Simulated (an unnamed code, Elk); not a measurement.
LaS: Kohn–Sham core eigenvalues

```
La S
1.0
     0.00000    2.92100    2.92100
     2.92100    0.00000    2.92100
     2.92100    2.92100    0.00000
La S
1 1
Direct
  0.00000 0.00000 0.00000
  0.50000 0.50000 0.50000
```

Atom numbers follow the list: La1, S2.

The cell is COD entry 9008660, as deposited and not checked against the literature; nothing was relaxed. It is an old determination, and later ones may differ.

Computed with DFT, PBE, all-electron APW+lo, Dirac cores, scalar-relativistic bands (Elk 11.2.3 with local patches).

Sampling and basis: a Γ-centred 7×7×7 k mesh, Fermi–Dirac smearing of 0.0136 eV, R·Kmax = 8 on the mean sphere radius, lmax = 10, no spin polarisation; local orbitals for empty d or f shells were added to the species files; the unnamed code's LAPW agrees with Elk's plain run of this crystal in finding no gap (where the two part, Elk's levels and gaps are left out).

Levels are Kohn–Sham eigenvalues in eV below the Fermi level. Cores are solved by the Dirac equation on point nuclei, without Breit or QED terms; the bands are scalar-relativistic. These are initial-state values: measured binding energies are usually larger (except deep s levels of the heaviest atoms), while splittings and shifts carry over better.

La1 (sphere radius 2.80 bohr, 54.64 e inside): 1s 38713.7, 2s 6154.9, 2p1/2 5804.1, 2p3/2 5391.0, 3s 1311.33, 3p1/2 1163.49, 3p3/2 1082.97, 3d3/2 824.16, 3d5/2 806.93, 4s 259.68, 4p1/2 205.31, 4p3/2 188.19, 4d3/2 99.10, 4d5/2 96.13
S2 (sphere radius 2.20 bohr, 14.61 e inside): 1s 2400.4, 2s 206.56, 2p1/2 152.18, 2p3/2 150.92

Problem. What are the spin–orbit splittings of the core shells of La1?

Solution. 2p 413.1 eV, 3p 80.5 eV, 3d 17.2 eV, 4p 17.1 eV, 4d 3.0 eV.

Wall times with 2 atoms in the input: unnamed code, 15 s on one thread (processor not recorded). Some hosts were shared, so the times are rough. The unnamed code was a development build.
